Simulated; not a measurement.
# Ca3PN: the cost of one run

Method: reference: DFT r2SCAN, plane waves, PAW, scalar-relativistic, no spin polarisation.

## 1. The system as given

It takes space group Pm-3m (No. 221, cubic). Conventional cell: a = 4.697 Å, b = 4.697 Å, c = 4.697 Å, α = 90.00°, β = 90.00°, γ = 90.00°. Around Ca (site symmetry 4/mmm) lie 2 N at 2.35 Å and 8 Ca at 3.32 Å and 4 P at 3.32 Å. Around N (site symmetry m-3m) lie 6 Ca at 2.35 Å. Around P (site symmetry m-3m) lie 12 Ca at 3.32 Å.

Coordinates:

```cif
data_structure
_symmetry_space_group_name_H-M 'Pm-3m'
_symmetry_Int_Tables_number 221
_cell_length_a 4.6967
_cell_length_b 4.6967
_cell_length_c 4.6967
_cell_angle_alpha 90.000
_cell_angle_beta 90.000
_cell_angle_gamma 90.000
_cell_volume 103.60
loop_
_atom_site_label
_atom_site_type_symbol
_atom_site_symmetry_multiplicity
_atom_site_Wyckoff_symbol
_atom_site_fract_x
_atom_site_fract_y
_atom_site_fract_z
_atom_site_occupancy
Ca1 Ca 3 c 0.00000 0.50000 0.50000 1
N1 N 1 b 0.50000 0.50000 0.50000 1
P1 P 1 a 0.00000 0.00000 0.00000 1
```

## 2. Reference

File input.yaml:

```yaml
crystal:
  lattice:
    - [4.696695, 0.0, 0.0]
    - [0.0, 4.696695, 0.0]
    - [0.0, 0.0, 4.696695]
  atoms:
    - { symbol: Ca, position: [0.0, 0.5, 0.5] }
    - { symbol: Ca, position: [0.5, 0.0, 0.5] }
    - { symbol: Ca, position: [0.5, 0.5, 0.0] }
    - { symbol: "N", position: [0.5, 0.5, 0.5] }
    - { symbol: P, position: [0.0, 0.0, 0.0] }
  symmetry: { tolerance: 0.0003 }
kpoints:
  mp_grid: { grid: [4, 4, 4], shift: [0, 0, 0] }
magnetization:
  spin_polarized: false
scf:
  occupations: { method: fermi_dirac, width: 0.011 }
hamiltonian:
  pseudopotentials: { kind: paw }
  xc: r2scan
basis:
  ecutwfc: 500
output:
  forces: true
  stress: true
  eigenvalues: true
```

Command:

```sh
dft run input.yaml --threads 1 --pin off --max-ram 2560MiB --backend cpu --events-out ev --progress --plain --runs-dir out
```

Q: Estimate wall time and peak memory on 1 thread of AMD EPYC 7R43 (Zen 3), shared host.

About 5.9 s, with a peak of 0.66 GiB.
